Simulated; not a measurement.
## CsCl (Fm-3m) under strain

CsCl (Fm-3m) from a database of computed structures, relaxed with r2SCAN. The symmetry is Fm-3m (No. 225, cubic); a = 7.004 Å in the conventional setting, 42.95 Å³ an atom. Cs is surrounded by 6 Cl at 3.50 Å; Cl is surrounded by 6 Cs at 3.50 Å.

The axes x, y and z are those of this cell:
```xyz
2
Lattice="0.0000 3.5021 3.5021 3.5021 0.0000 3.5021 3.5021 3.5021 0.0000" Properties=species:S:1:pos:R:3 pbc="T T T"
Cs    0.0000    0.0000    0.0000
Cl    3.5021    3.5021    3.5021
```

Unstrained: With PBE the valence top lies at X and the conduction bottom at Γ, 4.926 eV higher; the smallest vertical gap, at Γ, is 4.947 eV. The r2SCAN gap is indirect, 5.486 eV (X to Γ), below the direct gap of 5.511 eV at Γ. The HSE06 gap is indirect, 6.170 eV (X to Γ), below the direct gap of 6.198 eV at Γ. Meshes: PBE 6×6×6, r2SCAN 6×6×6, HSE06 4×4×4. Strains are changes of length per length. After each strain the atoms were relaxed again with r2SCAN within the symmetry that the strain leaves, so tilts or polar shifts that break it weren't tested; points keep the names that they have in the unstrained zone. Spin-unpolarised throughout; all numbers are computed.

Changes of the least gap in eV (an overlap counts as a negative gap):
```tsv
strain	volume change (%)	space group	PBE	r2SCAN	HSE06	energy rise, r2SCAN (meV/atom)
uniaxial -0.77 % along x	-0.8	I4/mmm	+0.009	+0.008	+0.004	0.3
uniaxial -0.66 % along z	-0.7	I4/mmm	+0.007	+0.007	+0.004	0.2
```

Uniaxial -0.77 % along x, other directions held. HSE06: the gap goes from 6.170 to 6.174 eV (+0.004 eV). Stress change with r2SCAN, compression positive: xx +0.28, yy +0.04, zz +0.04 GPa.

Uniaxial -0.66 % along z, other directions held. HSE06: the gap goes from 6.170 to 6.174 eV (+0.004 eV). Stress change with r2SCAN, compression positive: xx +0.03, yy +0.03, zz +0.23 GPa.

The runs are scalar-relativistic, without spin-orbit coupling.

The meshes of the hybrids are coarse, so their gaps aren't converged to the digits shown.

Wall-clock times with 2 atoms in the input: PBE single point (3 runs), 0.7 to 1.1 s each; r2SCAN single point (3 runs), 1.6 to 2.5 s each; HSE06 single point (3 runs), 20 to 26 s each. They ran on 4 threads of Arm Neoverse V1 or Intel Xeon Platinum 8259CL (Skylake/Cascade Lake). Launch command: `dft run input.yaml --threads 4 --pin off --max-ram 5529MiB --backend cpu --events-out ev --progress --plain --runs-dir out`. Each time covers all that its run computed. The hosts were shared, and the program was a development build.
